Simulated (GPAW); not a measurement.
# GaN (P6_3mc) in GPAW: notebook

One crystal, GaN, is run at these levels: LDA, BEEF-vdW, r2SCAN; tasks: equation of state, band structure.

Everything below comes from runs of GPAW 26.7.0. Logs are shortened: lines on timing, memory, paths and dates and some standing lists are left out, and cuts for length are marked. The log counts tension as positive stress, the text compression.

**What was measured.**

From “Studying electronic properties in GaN without electrical contacts using γ-γ vs e−-γ Perturbed Angular Correlations”, 2019, pmc:6823545, for a bulk crystal of GaN: band gap 3.503 ± 0.005 eV (direct).

The results are compared with them further down.

### Step 1. The structure

It takes space group P6_3mc (No. 186, hexagonal). The conventional cell has a = 3.180 Å, b = 3.180 Å, c = 5.166 Å, α = 90.00°, β = 90.00°, γ = 120.00°. Ga (site symmetry 3m) is surrounded by 4 N at 1.94 to 1.95 Å. N (site symmetry 3m) has 4 Ga at 1.94 to 1.95 Å as nearest neighbours.

### Step 2. Equation of state, LDA

The input, run.py:

```python
from ase.eos import EquationOfState
from ase.io import Trajectory, read
from ase.units import GPa
from gpaw import GPAW, PW, setup_paths

setup_paths.insert(0, '.')

atoms = read('GaN.xyz')

traj = Trajectory('eos.traj', 'w')
volumes, energies = [], []
for x in [0.94, 0.96, 0.98, 1.0, 1.02, 1.04, 1.06]:
    a = atoms.copy()
    a.set_cell(atoms.cell * x**(1 / 3), scale_atoms=True)
    calc = GPAW(mode=PW(800),
                xc='LDA',
                kpts={'size': (7, 7, 4), 'gamma': True},
                occupations={'name': 'fermi-dirac', 'width': 0.05},
                setups={'Ga': 'jth', 'N': 'jth'},
                nbands=-10,
                convergence={'density': 1e-05, 'energy': 1e-05},
                maxiter=150,
                txt=f'eos-{x:.2f}.txt')
    a.calc = calc
    energies.append(a.get_potential_energy(force_consistent=True))
    volumes.append(a.get_volume())
    p = -a.get_stress()[:3].mean() / GPa
    calc.write(f'eos-{x:.2f}.gpw')
    traj.write(a)
    print(f'{x:.2f} {volumes[-1]:10.4f} A^3 {energies[-1]:14.6f} eV {p:9.3f} GPa', flush=True)

v0, e0, B = EquationOfState(volumes, energies, eos='birchmurnaghan').fit()
print(f'V0 = {v0:.4f} A^3, E0 = {e0:.6f} eV, B0 = {B / GPa:.2f} GPa')
```

The input, GaN.xyz:

```xyz
4
Lattice="3.1800000000 0.0000000000 0.0000000000 -1.5900000000 2.7539607840 0.0000000000 0.0000000000 0.0000000000 5.1660000000" Properties=species:S:1:pos:R:3 pbc="T T T"
Ga     1.5900000002      0.9179869279      2.5830000000
Ga    -0.0000000002      1.8359738561      0.0000000000
N      1.5900000002      0.9179869279      4.5202500000
N     -0.0000000002      1.8359738561      1.9372500000
```

Potentials or basis: JTH PAW 2.0, LDA, pw.

Launch:

```sh
$ OMP_NUM_THREADS=1 python run.py
```

The log of the run:

```text
__  _  _
 | _ |_)|_||  |
 |__||  | ||/\| - 26.7.0

Input parameters:
  mode=PW(ecut=800.0),
  convergence={'density': 1e-05, 'energy': 1e-05},
  kpts=MonkhorstPack(size=(7, 7, 4), gamma=True),
  maxiter=150,
  nbands=-10,
  occupations=Occupations(name='fermi-dirac', width=0.05),
  setups={'Ga': 'jth', 'N': 'jth'},
  xc=XC(name='LDA')

Diagonalizing LCAO Hamiltonian
Converting LCAO to pw mode

           N

           Ga
        N

        Ga

Atoms  # Å, Bohr magnetons
|   | symbol |         x |        y |        z |    initial magnetic moments |
|---|--------|-----------|----------|----------|-----------------------------|
| 0 |     Ga |  1.557542 | 0.899247 | 2.530271 | ( 0.0000,  0.0000,  0.0000) |
| 1 |     Ga | -0.000000 | 1.798494 | 0.000000 | ( 0.0000,  0.0000,  0.0000) |
| 2 |      N |  1.557542 | 0.899247 | 4.427974 | ( 0.0000,  0.0000,  0.0000) |
| 3 |      N | -0.000000 | 1.798494 | 1.897703 | ( 0.0000,  0.0000,  0.0000) |

Unit cell  # Å
| periodic |         x |        y |        z |  lengths |     angles |
|----------|-----------|----------|----------|----------|------------|
|      yes |  3.115084 | 0.000000 | 0.000000 | 3.115084 |  90.000000 |
|      yes | -1.557542 | 2.697742 | 0.000000 | 3.115084 |  90.000000 |
|      yes |  0.000000 | 0.000000 | 5.060542 | 5.060542 | 120.000000 |

Number of symmetries: 6
Symmetry operations  # r_c * U_cc + t_c -> r_c
|   | kind |            matrix            |
|---|------|------------------------------|
| 0 |  σ   |  1, 1, 0,  0,-1, 0,  0, 0, 1 |
| 1 |  E   |  1, 0, 0,  0, 1, 0,  0, 0, 1 |
| 2 |  C3  |  0, 1, 0, -1,-1, 0,  0, 0, 1 |
| 3 |  σ   |  0,-1, 0, -1, 0, 0,  0, 0, 1 |
| 4 |  σ   | -1, 0, 0,  1, 1, 0,  0, 0, 1 |
| 5 |  C3  | -1,-1, 0,  1, 0, 0,  0, 0, 1 |

BZ-sampling:
  Number of BZ points: 196
  Number of IBZ points: 28

  Monkhorst-Pack size: [7, 7, 4]
  Monkhorst-Pack shift: [0.0, 0.0, 0.125]

K-points  # in reciprocal-cell coordinates
|     |                                coordinates |     weight |
|-----|--------------------------------------------|------------|
|   0 | (  0.00000000,   0.00000000,   0.00000000) | 0.00510204 |
|   1 | (  0.00000000,   0.00000000,   0.25000000) | 0.01020408 |
|   2 | (  0.00000000,   0.00000000,   0.50000000) | 0.00510204 |
|   3 | (  0.14285714,   0.00000000,  -0.25000000) | 0.03061224 |
|   4 | (  0.14285714,   0.00000000,   0.00000000) | 0.03061224 |
|   5 | (  0.14285714,   0.00000000,   0.25000000) | 0.03061224 |
|   6 | (  0.14285714,   0.00000000,   0.50000000) | 0.03061224 |
|   7 | (  0.28571429,  -0.14285714,   0.00000000) | 0.03061224 |
|   8 | (  0.28571429,  -0.14285714,   0.25000000) | 0.06122449 |
|   9 | (  0.28571429,  -0.14285714,   0.50000000) | 0.03061224 |
| ... |                                            |            |
|  27 | (  0.42857143,   0.42857143,   0.50000000) | 0.03061224 |

Plane wave coefficients: 2200
Cutoff: 800.0 eV

Spin-components: 1 (collinear spins)
Bands:           28
Projectors:      20
Spin-degeneracy: 2
Datatype:        complex128

Parallelization:
  kpt:    1
  domain: 1
  band:   1

Density:
  Valence electrons: 36.0
  Components: 1
  Grid points: [21 21 35]
  Charge: 0.0  # |e|

Potential:
  Grid points: [21 21 35]

species:
  Ga:
    name:    Gallium
    Z:       31.0
    valence: 13
    core:    18
    charge:  0.0  # [|e|]
    compensation charges:
      type: bessel
      rc: 0.96  # [Å]
      lmax: 2
    cutoffs:
      filter: 1.11  # [Å]
      core: 2.14  # [Å]
    projectors
    | kind |    occ | energy [eV] | rcut [Å] |
    |------|--------|-------------|----------|
    |   4s |  2.000 |      -9.170 |    1.113 |
    |    s |        |      40.817 |    1.113 |
    |   4p |  1.000 |      -2.733 |    1.113 |
    |    p |        |      27.211 |    1.113 |
    |   3d | 10.000 |     -19.407 |    1.006 |
    |    d |        |       0.000 |    1.006 |

    Using partial waves for Ga as LCAO basis

  N:
    name:    Nitrogen
    Z:       7.0
    valence: 5
    core:    2
    charge:  0.0  # [|e|]
    compensation charges:
      type: sinc
      rc: 0.53  # [Å]
      lmax: 2
    cutoffs:
      filter: 0.64  # [Å]
      core: 0.98  # [Å]
    projectors
    | kind |    occ | energy [eV] | rcut [Å] |
    |------|--------|-------------|----------|
    |   2s |  2.000 |     -18.421 |    0.585 |
    |    s |        |      27.211 |    0.585 |
    |   2p |  3.000 |      -7.239 |    0.638 |
    |    p |        |      29.933 |    0.585 |

    Using partial waves for N as LCAO basis

Reference energy: -108583.038563  # eV

eigensolver:
  PPCG
  Converge bands: occupied
  niter=2

density mixing:
  MSR1-Mixer
  Pratt-step length: 0.05
  Maximum mixing coefficient: 0.75
  Old densities: 10
  SVD Regularization: 0.005
  Good broyden scale: 1.0
  Trust region scale: 1.0
  Backstep threshold: 4.0
  History deletion threshold: 6.0
  Fourier metric: weight=20.0, sigma=0.015

occupation numbers:
  Fermi-Dirac:
    width: 0.0500  # eV

poisson solver:
  ecut: 6400.0  # eV

xc functional:
  name: None

convergence criteria:
- Maximum integral of absolute [dens]ity change: 1e-05 electrons / valence electron
- Maximum [total energy] change in last 3 cyles: 1e-05 eV / valence electron
- Maximum integral of absolute [eigenst]ate change: 4e-08 eV^2 / valence electron
maximum number of iterations: 150

SCF iterations
|iter     | |      energy | eigst |  dens |
|---------|-|-------------|-------|-------|
|iter:   1| |  -31.572917 | -0.63 |       |
|iter:   2| |  -30.611924 | -2.14 | -0.94 |
|iter:   3| |  -27.893868 | -1.06 | -0.99 |
|iter:   4| |  -27.863765 | -3.15 | -1.67 |
|iter:   5| |  -27.855676 | -3.47 | -1.96 |
|iter:   6| |  -27.855714 | -5.40 | -3.24 |
|iter:   7| |  -27.855730c| -5.99 | -3.57 |
|iter:   8| |  -27.855730c| -7.79c| -4.52 |
|iter:   9| |  -27.855730c| -7.98c| -4.97 |
|iter:  10| |  -27.855730c| -8.51c| -5.54c|

Converged in 10 steps
Energy contributions relative to reference atoms: (reference = -108583.038563)

Energy contributions:
  Kinetic:          46.929666
  Coulomb:         -38.741283
  Zero:             -0.081417
  External:          0.000000
  Xc:              -35.962697
  Entropy:          -0.000000
  Spinorbit:         0.000000
  ----------------------------
  Free energy:     -27.855730
  Extrapolated:    -27.855730

dipole moment: (0.000060, 0.000106, -10.806226)  # |e|*Ang

Fermi level: 7.729
Eigenvalues  # (at kpt = [0.000, 0.000, 0.000])
| band index |      eig [eV] | occ [0-2] |
|------------|---------------|-----------|
|          0 |        -9.757 |     2.000 |
|        ... |               |           |
|         10 |        -6.418 |     2.000 |
|         11 |        -5.050 |     2.000 |
|         12 |        -0.900 |     2.000 |
|         13 |         5.601 |     2.000 |
|         14 |         5.601 |     2.000 |
|         15 |         6.694 |     2.000 |
[... 8 lines left out ...]
|         24 |        18.809 |     0.000 |
|         25 |        18.809 |     0.000 |
|        ... |               |           |
|         27 |        22.726 |     0.000 |

Gap: 2.384 eV
Transition (v -> c):
  (s=0, k=0, n=17, [0.00, 0.00, 0.00]) -> (s=0, k=0, n=18, [0.00, 0.00, 0.00])
No difference between direct/indirect transitions

Stress tensor  # eV/Ang^3
|         x |         y |         z |
|-----------|-----------|-----------|
| -0.047655 |  0.000000 |  0.000000 |
|  0.000000 | -0.047655 |  0.000000 |
|  0.000000 |  0.000000 | -0.064845 |

# Writing to eos-0.94.gpw (mode='')
```

Run time: 4.2 min. Hardware: 1 thread of Intel Xeon Platinum 8259CL at 2.50GHz (Skylake/Cascade Lake), shared host; peak memory 0.36 GiB.

Results:

```
Equilibrium volume                        : 11.05 Å³/atom
Bulk modulus at fixed shape and positions : 202 GPa
Pressure derivative of the bulk modulus   : 4.4
```

Energy against volume, from the lowest point:
```
volume (Å³/atom)  energy (meV/atom)
          10.632              10.88
          10.858               2.21
          11.084               0.00
          11.310               3.56
          11.537              12.27
          11.763              25.59
          11.989              43.06
```

Caveat: the program truncates these outside data sets; the cell was scaled at fixed shape and fractional positions, which overstates the stiffness of a crystal with free parameters, most of all of layers and chains.

### Step 3. Equation of state, LDA

Edit run.py of step 2 so:

```diff
@@ -1,9 +1,15 @@
 from ase.eos import EquationOfState
-from ase.io import Trajectory, read
+from ase.io import Trajectory
+from ase.spacegroup import crystal
 from ase.units import GPa
-from gpaw import GPAW, PW, setup_paths
+from gpaw import GPAW, PW
 
-setup_paths.insert(0, '.')
-
-atoms = read('GaN.xyz')
+# Ga 2b
+# N 2b
+atoms = crystal(['Ga', 'N'],
+                basis=[[0.6666666667, 0.3333333333, 0.5],
+                       [0.6666666667, 0.3333333333, 0.875]],
+                spacegroup=186, setting=1,  # P6_3mc
+                cellpar=[3.18, 3.18, 5.166, 90.0, 90.0, 120.0],
+                primitive_cell=True)
 
@@ -14,3 +20,3 @@
     a.set_cell(atoms.cell * x**(1 / 3), scale_atoms=True)
-    calc = GPAW(mode=PW(800),
+    calc = GPAW(mode=PW(1600),
                 xc='LDA',
@@ -18,3 +24,3 @@
                 occupations={'name': 'fermi-dirac', 'width': 0.05},
-                setups={'Ga': 'jth', 'N': 'jth'},
+                setups='hgh',
                 nbands=-10,
```

Potentials or basis: HGH pseudopotentials, pw.

Launch:

```sh
$ OMP_NUM_THREADS=1 python run.py
```

The log of the run:

```text
__  _  _
 | _ |_)|_||  |
 |__||  | ||/\| - 26.7.0

Input parameters:
  mode=PW(ecut=1600.0),
  convergence={'density': 1e-05, 'energy': 1e-05},
  kpts=MonkhorstPack(size=(7, 7, 4), gamma=True),
  maxiter=150,
  nbands=-10,
  occupations=Occupations(name='fermi-dirac', width=0.05),
  setups={'default': 'hgh'},
  xc=XC(name='LDA')

Diagonalizing LCAO Hamiltonian
Converting LCAO to pw mode

           N

           Ga
        N

        Ga

Atoms  # Å, Bohr magnetons
|   | symbol |         x |        y |        z |    initial magnetic moments |
|---|--------|-----------|----------|----------|-----------------------------|
| 0 |     Ga |  1.557542 | 0.899247 | 2.530271 | ( 0.0000,  0.0000,  0.0000) |
| 1 |     Ga | -0.000000 | 1.798494 | 0.000000 | ( 0.0000,  0.0000,  0.0000) |
| 2 |      N |  1.557542 | 0.899247 | 4.427974 | ( 0.0000,  0.0000,  0.0000) |
| 3 |      N | -0.000000 | 1.798494 | 1.897703 | ( 0.0000,  0.0000,  0.0000) |

Unit cell  # Å
| periodic |         x |        y |        z |  lengths |     angles |
|----------|-----------|----------|----------|----------|------------|
|      yes |  3.115084 | 0.000000 | 0.000000 | 3.115084 |  90.000000 |
|      yes | -1.557542 | 2.697742 | 0.000000 | 3.115084 |  90.000000 |
|      yes |  0.000000 | 0.000000 | 5.060542 | 5.060542 | 120.000000 |

Number of symmetries: 6
Symmetry operations  # r_c * U_cc + t_c -> r_c
|   | kind |            matrix            |
|---|------|------------------------------|
| 0 |  σ   |  1, 1, 0,  0,-1, 0,  0, 0, 1 |
| 1 |  E   |  1, 0, 0,  0, 1, 0,  0, 0, 1 |
| 2 |  C3  |  0, 1, 0, -1,-1, 0,  0, 0, 1 |
| 3 |  σ   |  0,-1, 0, -1, 0, 0,  0, 0, 1 |
| 4 |  σ   | -1, 0, 0,  1, 1, 0,  0, 0, 1 |
| 5 |  C3  | -1,-1, 0,  1, 0, 0,  0, 0, 1 |

BZ-sampling:
  Number of BZ points: 196
  Number of IBZ points: 28

  Monkhorst-Pack size: [7, 7, 4]
  Monkhorst-Pack shift: [0.0, 0.0, 0.125]

K-points  # in reciprocal-cell coordinates
|     |                                coordinates |     weight |
|-----|--------------------------------------------|------------|
|   0 | (  0.00000000,   0.00000000,   0.00000000) | 0.00510204 |
|   1 | (  0.00000000,   0.00000000,   0.25000000) | 0.01020408 |
|   2 | (  0.00000000,   0.00000000,   0.50000000) | 0.00510204 |
|   3 | (  0.14285714,   0.00000000,  -0.25000000) | 0.03061224 |
|   4 | (  0.14285714,   0.00000000,   0.00000000) | 0.03061224 |
|   5 | (  0.14285714,   0.00000000,   0.25000000) | 0.03061224 |
|   6 | (  0.14285714,   0.00000000,   0.50000000) | 0.03061224 |
|   7 | (  0.28571429,  -0.14285714,   0.00000000) | 0.03061224 |
|   8 | (  0.28571429,  -0.14285714,   0.25000000) | 0.06122449 |
|   9 | (  0.28571429,  -0.14285714,   0.50000000) | 0.03061224 |
| ... |                                            |            |
|  27 | (  0.42857143,   0.42857143,   0.50000000) | 0.03061224 |

Plane wave coefficients: 6207
Cutoff: 1600.0 eV

Spin-components: 1 (collinear spins)
Bands:           18
Projectors:      16
Spin-degeneracy: 2
Datatype:        complex128

Parallelization:
  kpt:    1
  domain: 1
  band:   1

Density:
  Valence electrons: 16.0
  Components: 1
  Grid points: [30 30 48]
  Charge: 0.0  # |e|

Potential:
  Grid points: [30 30 48]

species:
  HGH setup for Ga
      Valence Z=3, rloc=0.56000
      Local part coeffs: zeros
      Projectors:
          l=0, rc=0.61079
          l=1, rc=0.70460
          l=2, rc=0.98258
      Diagonal coefficients of nonlocal parts:
          l=0:  2.36932, -0.24901, -0.55180
          l=1:  0.74630, -0.51313
          l=2:  0.07544

    LCAO basis set for Ga:
      Name: atompaw.sz
      This basis set was not loaded from a file
      Number of radial functions: 2
      Number of spherical harmonics: 4
        l=0, rc=8.9500 Bohr: 1s e=-0.332 f=2.000
        l=1, rc=8.9500 Bohr: 1p e=-0.094 f=1.000
      Number of RI-basis functions 0

  HGH setup for N
      Valence Z=5, rloc=0.28918
      Local part coeffs: -12.23482, 1.76641
      Projectors:
          l=0, rc=0.25661
          l=1, rc=0.27013
      Diagonal coefficients of nonlocal parts:
          l=0: 13.55224
          l=1:  0.00000

    LCAO basis set for N:
      Name: atompaw.sz
      This basis set was not loaded from a file
      Number of radial functions: 2
      Number of spherical harmonics: 4
        l=0, rc=8.9500 Bohr: 1s e=-0.676 f=2.000
        l=1, rc=8.9500 Bohr: 1p e=-0.266 f=3.000
      Number of RI-basis functions 0

Reference energy: 0.000000  # eV

eigensolver:
  PPCG
  Converge bands: occupied
  niter=2

density mixing:
  MSR1-Mixer
  Pratt-step length: 0.05
  Maximum mixing coefficient: 0.75
  Old densities: 10
  SVD Regularization: 0.005
  Good broyden scale: 1.0
  Trust region scale: 1.0
  Backstep threshold: 4.0
  History deletion threshold: 6.0
  Fourier metric: weight=20.0, sigma=0.015

occupation numbers:
  Fermi-Dirac:
    width: 0.0500  # eV

poisson solver:
  ecut: 12800.0  # eV

xc functional:
  name: None

convergence criteria:
- Maximum integral of absolute [dens]ity change: 1e-05 electrons / valence electron
- Maximum [total energy] change in last 3 cyles: 1e-05 eV / valence electron
- Maximum integral of absolute [eigenst]ate change: 4e-08 eV^2 / valence electron
maximum number of iterations: 150

SCF iterations
|iter     | |      energy | eigst |  dens |
|---------|-|-------------|-------|-------|
|iter:   1| | -672.062376 | -0.14 |       |
|iter:   2| | -671.168033 | -1.63 | -0.59 |
|iter:   3| | -668.485856 | -0.45 | -0.64 |
|iter:   4| | -668.463260 | -2.50 | -1.27 |
|iter:   5| | -668.456927 | -3.24 | -1.58 |
|iter:   6| | -668.456933 | -5.34 | -2.97 |
|iter:   7| | -668.456936c| -6.61 | -3.33 |
|iter:   8| | -668.456936c| -7.78c| -4.52 |
|iter:   9| | -668.456936c| -8.01c| -4.77 |
|iter:  10| | -668.456936c| -8.55c| -5.35c|

Converged in 10 steps
Energy contributions relative to reference atoms: (reference = 0.000000)

Energy contributions:
  Kinetic:         517.591724
  Coulomb:        -939.628271
  Zero:            -62.321187
  External:          0.000000
  Xc:             -184.099202
  Entropy:          -0.000000
  Spinorbit:         0.000000
  ----------------------------
  Free energy:    -668.456936
  Extrapolated:   -668.456936

dipole moment: (0.000000, -0.000000, -6.153298)  # |e|*Ang

Fermi level: 6.131
Eigenvalues  # (at kpt = [0.000, 0.000, 0.000])
| band index |      eig [eV] | occ [0-2] |
|------------|---------------|-----------|
|          0 |       -11.154 |     2.000 |
|          1 |        -8.505 |     2.000 |
|          2 |        -2.349 |     2.000 |
|          3 |         3.989 |     2.000 |
|          4 |         3.989 |     2.000 |
|          5 |         4.993 |     2.000 |
[... 8 lines left out ...]
|         14 |        17.443 |     0.000 |
|         15 |        17.443 |     0.000 |
|        ... |               |           |
|         17 |        21.017 |     0.000 |

Gap: 2.992 eV
Transition (v -> c):
  (s=0, k=0, n=7, [0.00, 0.00, 0.00]) -> (s=0, k=0, n=8, [0.00, 0.00, 0.00])
No difference between direct/indirect transitions

Stress tensor  # eV/Ang^3
|         x |         y |        z |
|-----------|-----------|----------|
|  0.088621 | -0.000000 | 0.000000 |
| -0.000000 |  0.088621 | 0.000000 |
|  0.000000 |  0.000000 | 0.075662 |

# Writing to eos-0.94.gpw (mode='')
```

It took 4 min on 1 thread of Intel Xeon Platinum 8488C (Sapphire Rapids), shared host; peak memory 0.47 GiB.

What came out:

```
Equilibrium volume                        : 10.19 Å³/atom (rough: see the caveat)
Bulk modulus at fixed shape and positions : 210 GPa (rough)
```

Energy against volume, from the lowest point:
| volume (Å³/atom) | energy (meV/atom) |
| --- | --- |
| 10.632 | 0.00 |
| 10.858 | 13.85 |
| 11.084 | 32.58 |
| 11.310 | 55.35 |
| 11.537 | 81.81 |
| 11.763 | 111.52 |
| 11.989 | 144.30 |

Caveat: the minimum lies near or beyond the end of the volumes run; the cell was scaled at fixed shape and fractional positions, which overstates the stiffness of a crystal with free parameters, most of all of layers and chains; HGH potentials are hard and often keep d shells in the core, so these values are rough.

(Part 1 of 2 ends here.)
